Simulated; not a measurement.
# Calculated ¹¹B NMR of the central transition for CdB2O4

Cell: a computed structure from the Materials Project (it need not be an observed phase), taken as it stands.

Space group R3c:H (No. 161); a = 11.6617, c = 11.8234 Å, γ = 120.00°.

| site | Wyckoff | site symmetry | x | y | z |
| --- | --- | --- | --- | --- | --- |
| Cd | 18b | 1 | 0.6881 | 0.6729 | 0.5035 |
| B7 | 18b | 1 | 0.7122 | 0.4732 | 0.2913 |
| B8 | 18b | 1 | 0.8676 | 0.8903 | 0.6972 |
| O19 | 18b | 1 | 0.4678 | 0.7567 | 0.6241 |
| O20 | 18b | 1 | 0.7634 | 0.6034 | 0.2937 |
| O21 | 18b | 1 | 0.8745 | 0.5910 | 0.5232 |
| O24 | 18b | 1 | 0.8934 | 0.8723 | 0.1977 |

One atom of each set is listed; the run and its k-mesh use a cell of 42 atoms with edges of 7.80, 7.80, 7.80 Å.

Computed with an electronic-structure code: DFT, PBE, plane waves and PAW, scalar-relativistic, 420 eV cutoff, Γ-centred 3×3×3 k-points, Fermi–Dirac smearing 0.02 eV.

¹¹B has I = 3/2 and Q = 40.59 mb (Pyykkö 2018); at 9.4 T its Larmor frequency is ν₀ = 128.4 MHz. Only the quadrupole interaction is simulated: positions count from each site's isotropic chemical shift, and J coupling is left out, as are shift anisotropy and dipolar coupling, which fast spinning averages.

Task: Simulate the second-order pattern (fast magic-angle spinning, Gaussian broadening 0.1 kHz) of site B7 (3 O at 1.32–1.42 Å).

Result: The calculation gives C_Q = 2.29 MHz and η = 0.75, so ν_Q = 1.14 MHz and the centre of gravity lies at -9.42 ppm (-1.21 kHz).

offset (kHz), height and a bar:
```
   -2.943          0 
   -2.863          0 
   -2.784          4 #
   -2.704          8 ##
   -2.625          8 ##
   -2.545         10 ###
   -2.466         16 #####
   -2.386         20 ######
   -2.307         21 ######
   -2.227         22 #######
   -2.148         23 #######
   -2.068         24 #######
   -1.989         25 ########
   -1.909         27 ########
   -1.830         29 #########
   -1.751         31 #########
   -1.671         34 ##########
   -1.592         43 #############
   -1.512         80 ########################
   -1.433        100 ##############################
   -1.353         83 #########################
   -1.274         77 #######################
   -1.194         82 #########################
   -1.115         89 ###########################
   -1.035         74 ######################
   -0.956         61 ##################
   -0.876         54 ################
   -0.797         49 ###############
   -0.717         45 ##############
   -0.638         42 #############
   -0.558         40 ############
   -0.479         38 ###########
   -0.399         36 ###########
   -0.320         34 ##########
   -0.240         33 ##########
   -0.161         31 #########
   -0.081         27 ########
   -0.002         10 ###
    0.078          1 
    0.157          0
```

The largest force is 0.4 eV/Å, so the atoms aren't at the calculated equilibrium and relaxing them would move these values.

Hardware: 1 thread of Arm Neoverse V2 (aarch64; 8 cores open to the job, memory cap 2.5 GiB, no GPU), a shared host with a load of 0.8 a core. Wall time 1.7 min, CPU time 1.7 min, peak memory 1 GiB.
